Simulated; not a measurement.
## Epitaxial strain in Al3Cu: moduli and critical thickness

The calculation used DFT r2SCAN, scalar-relativistic, plane waves, PAW. Run with 500 eV cutoff, 18×18×8 k-mesh, Gaussian smearing of 0.10 eV, no spin polarisation.

Reference structure (relaxed):

```
Al Cu
1.0
     2.77378    0.00000    0.00000
     0.00000    2.77378    0.00000
     0.00000    0.00000    7.59186
Al Cu
3 1
Direct
  0.00000 0.00000 0.50000
  0.50000 0.50000 0.22264
  0.50000 0.50000 0.77736
  0.00000 0.00000 0.00000
```

The a-b plane is strained alike in both directions, as on a substrate, while c and the atoms relax within the symmetry that the strain leaves. Stress is positive in compression; energies are free energies at the smearing used, per atom. In a metal the modulus and the response of c depend on the k mesh and the smearing, and in simple metals such as Al they can be off by tens of per cent.

```
strain (%) c (Å)  σ in plane (GPa)  ΔE (meV/atom)
      -3.0  7.6874              8.75          22.64
      -2.0  7.6491              5.67           9.73
      -1.0  7.6180              2.68           2.22
      +0.0  7.5919             -0.03           0.00
      +1.0  7.5513             -2.40           2.32
      +2.0  7.5025             -4.26           8.45
      +3.0  7.4486             -5.89          17.85
```

Get the biaxial modulus twice, from the stresses and from the energies of the innermost pair.

From stress: M = −Δσ/Δε = (2.68 − (-2.40)) / 0.020 = 254 GPa. Two in-plane directions each store σε/2, so the energy density is Mε²: M = (mean ΔE)/(V ε²) = 2.27 meV / (14.603 Å³ × 0.010²) × 0.16022 GPa Å³/meV = 249 GPa. The two agree.

How well does Mε², with M from the stresses, predict the outermost points?

20.8 meV predicted against 22.6 computed at -3.0 %; 20.8 meV predicted against 17.9 computed at +3.0 %. Compression costs more than stretching, the usual sign of bonds that stiffen as they shorten.

How does c respond, and up to what thickness can a film with 1 % or 2 % misfit stay coherent on a thick substrate?

c answers with ε_c = −0.44 ε. In an isotropic solid that ratio is 2ν/(1 − ν), so ν = r/(2 + r) = 0.18. A film of thickness h stores Mε²h per area, 25.4 mJ/m² per nm at 1 %. The Matthews–Blakeslee balance for pure edge misfit dislocations, h = b/(8πf(1 + ν)) × (ln(h/b) + 1), with b taken as the in-plane vector a = 2.77 Å, solved by iteration, gives 3.2 nm at f = 1 % and 1.1 nm at 2 %. This is an isotropic estimate in which the moduli cancel; the real Burgers vector, glide system, anisotropy and slow kinetics can shift it by a factor of a few, mostly upward.

Wall time of the runs with 4 atoms in the input, where recorded: r2SCAN single point, 34 s on one thread of Intel Xeon Platinum 8259CL (Skylake/Cascade Lake); r2SCAN cell relaxation (6 runs), 3.9 to 5.5 min each on one thread of Intel Xeon at 2.5 GHz (Skylake/Cascade Lake). Launch command: `dft run input.yaml --threads 1 --pin off --max-ram 2560MiB --backend cpu --events-out ev --progress --plain --runs-dir out`. The times give a sense of scale, and aren't a controlled comparison. The hosts were shared with other jobs. The program was a development build.
